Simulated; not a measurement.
Zn in its lowest state found on the top face of a (110) slab of Mo (Im-3m (No. 229)), 4 planes, outer planes Mo (top) and Mo (bottom); 1 a cell of 27.71 Å², its atoms last:

```
CELL_PARAMETERS angstrom
5.42169 0.00000 0.00000
-1.80723 5.11162 0.00000
0.00000 0.00000 25.64019
ATOMIC_POSITIONS crystal
Mo 0.25000 0.25000 0.33151
Mo 0.25000 0.75000 0.33151
Mo 0.75000 0.25000 0.33151
Mo 0.75000 0.75000 0.33151
Mo 0.50000 0.50000 0.41784
Mo 0.50000 0.00000 0.41784
Mo 0.00000 0.50000 0.41784
Mo 0.00000 0.00000 0.41784
Mo 0.74983 0.74998 0.50432
Mo 0.75000 0.25000 0.50407
Mo 0.24990 0.75010 0.50449
Mo 0.25002 0.25017 0.50432
Mo 0.00439 0.99561 0.59040
Mo 0.99429 0.49422 0.58779
Mo 0.50578 0.00571 0.58779
Mo 0.49521 0.50479 0.59036
Zn 0.24757 0.75243 0.66812
```

All numbers below come from DFT PBE+D3(BJ), scalar-relativistic, plane waves, PAW. Plane waves to 420 eV, a k mesh through Γ of 6×6×1 on the computed 17-atom cell and Gaussian smearing (0.10 eV); no spin polarisation. The cell repeats along c with a dipole correction in the vacuum.

The clean top face has a work function of 4.63 eV. Adsorption changes the slab's dipole along +c by Δp = +0.0837 e·Å a cell (+0.40 D an adsorbate).

**Question.** What change of work function does the Helmholtz equation give?

**Answer.** A sheet of dipoles makes a step in an electron's potential energy of −e·Δp/(ε0·A), and e/ε0 = 180.95 eV·Å for Δp in e·Å: −180.95 × (0.0837)/27.71 = -0.55 eV. This is the change of φ(top) − φ(bottom). If the bottom face is unmoved, φ(top) becomes 4.08 eV.

**Question.** How does that compare with the calculation?

**Answer.** φ(top) changes by -0.65 eV and φ(bottom) by -0.10 eV, so their difference changes by -0.55 eV. The slab is thin enough for the adsorbate to shift the Fermi level against the bottom face too.

**Question.** What does the sign say about the electrons?

**Answer.** The change of dipole points out of the surface, so the work function falls. Electrons move towards the slab, or their spill-out is pushed back. Δp also holds the adsorbate's own dipole and the moves of the surface atoms, so it isn't a charge transfer alone.

Wall time of the runs, where recorded: PBE+D3(BJ) cell relaxation, 1.8 s on 4 threads; PBE+D3(BJ) single point, 9.2 s on one thread; PBE+D3(BJ) relaxation (3 runs, 16 to 17 atoms), 5.4 to 10 min each on 2 threads. They ran on various AMD EPYC and Intel Xeon processors (where recorded). Launch command of the longest: `dft run input.yaml --threads 2 --pin off --max-ram 5120MiB --backend cpu --events-out ev --progress --plain --runs-dir out`. Each time covers all that its run computed. Some hosts were shared, and the program was a development build.
